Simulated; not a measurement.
## How far is PAW off for O?

```xyz
4
Lattice="2.4582 0.0000 0.0000 -1.2291 2.1289 0.0000 0.0000 0.0000 7.8073" Properties=species:S:1:pos:R:3 pbc="T T T"
O     0.0000    1.4192    2.5616
O     1.2291    0.7096    5.2457
O     1.2291    0.7096    6.4653
O     0.0000    1.4192    1.3421
```

Atom numbers follow the list: O1, O2, O3, O4.

Structure from Materials Project entry mp-1066100 (possibly hypothetical), not relaxed further.

Solid oxygen carries moments on its molecules; these runs leave spin out.

Methods: DFT, r2SCAN, PAW with the program's default frozen-core files, scalar-relativistic; DFT, r2SCAN, all-electron LAPW, scalar-relativistic.

For PAW: a Γ-centred 19×19×6 k mesh, Fermi–Dirac smearing of 0.05 eV, cutoff 500 eV, no spin polarisation; the PAW files were made with PBE, and the program remakes their frozen cores for this functional. LAPW targets a basis error of 1 meV/atom. The runs share mesh, smearing and spin set-up. Plane-wave (PAW) pressures include the program's estimate of the Pulay term.

Stress and pressure are positive in compression.

Levels count from the Fermi level.

PAW results:

```csv
quantity,PAW
pressure (GPa),-3.44
stress xx (GPa),0.73
stress zz (GPa),-11.78
"force on O1, z (eV/Å)",-1.289
highest filled level at A (eV),-5.163
lowest empty level at A (eV),1.485
highest filled level at H (eV),-1.196
highest filled level at Γ (eV),-5.153
lowest empty level at Γ (eV),1.460
```

(1) What does full-potential LAPW give for the same quantities?

Answers

(1) 
| quantity | LAPW |
| --- | --- |
| pressure (GPa) | -3.57 |
| stress xx (GPa) | 0.74 |
| stress zz (GPa) | -12.17 |
| force on O1, z (eV/Å) | -1.328 |
| highest filled level at A (eV) | -5.156 |
| lowest empty level at A (eV) | 1.486 |
| highest filled level at H (eV) | -1.197 |
| highest filled level at Γ (eV) | -5.146 |
| lowest empty level at Γ (eV) | 1.461 |

Of two timed runs behind this (inputs of 4 atoms), the shorter took 25 s of wall time and the longer 2.5 min, on one thread (processor not recorded). The program was a development build.
